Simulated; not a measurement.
Crystal: ZnF2.

```
CELL_PARAMETERS angstrom
4.70480 0.00000 0.00000
0.00000 4.70480 0.00000
0.00000 0.00000 3.13380
ATOMIC_POSITIONS crystal
Zn 0.50000 0.50000 0.50000
Zn 0.00000 0.00000 0.00000
F 0.80240 0.19760 0.50000
F 0.69760 0.69760 0.00000
F 0.19760 0.80240 0.50000
F 0.30240 0.30240 0.00000
```

- Program: an electronic-structure code
- Task: relaxation of cell and atoms
- Functional: PBE
- Potentials or basis: built-in PAW
- Cutoff: 420 eV (not typed: the program's choice for these potentials)
- k mesh: 6 × 6 × 9
- Occupations: fermi-dirac, width 0.05 eV
- Spin: no spin polarisation

At the start: volume 11.56 Å³/atom.

**Question.** Where does the relaxation end?

**Answer.** It ends after 10 steps and the volume is 12.19 Å³/atom (+5.5 %); space group P4_2/mnm (No. 136, to 0.05 Å).

The path:
```csv
step,energy change (eV),largest force (eV/Å),volume (Å³)
1,0.0000,0.0189,69.37
2,-0.0365,0.0353,71.06
3,-0.0426,0.0345,72.58
4,-0.0426,0.0006,72.68
5,-0.0425,0.0013,72.73
6,-0.0424,0.0001,72.74
7,-0.0655,0.0011,72.74
8,-0.0645,0.0013,73.08
9,-0.0641,0.0000,73.16
10,-0.0662,0.0001,73.16
```

Final structure:
```
Zn F
1.0
     4.79996    0.00000    0.00000
     0.00000    4.79996    0.00000
     0.00000    0.00000    3.17557
Zn F
2 4
Direct
  0.50000 0.50000 0.50000
  0.00000 0.00000 0.00000
  0.80438 0.19562 0.50000
  0.69562 0.69562 0.00000
  0.19562 0.80438 0.50000
  0.30438 0.30438 0.00000
```

Caveat: the plane-wave basis is chosen anew once the cell has moved, so the energies of steps on either side of that aren't comparable; the pressure holds a Pulay correction of +0.8 GPa for the finite cutoff.

The PBE cell relaxation behind this (6 atoms in its input) took 31 s of wall time on 2 threads of Arm Neoverse V2, with a peak memory of 0.39 GiB. Command: `dft run input.yaml --threads 2 --pin off --max-ram 5632MiB --backend cpu --events-out ev --progress --plain --runs-dir out`. The host was shared, so the time is rough. The program was a development build.
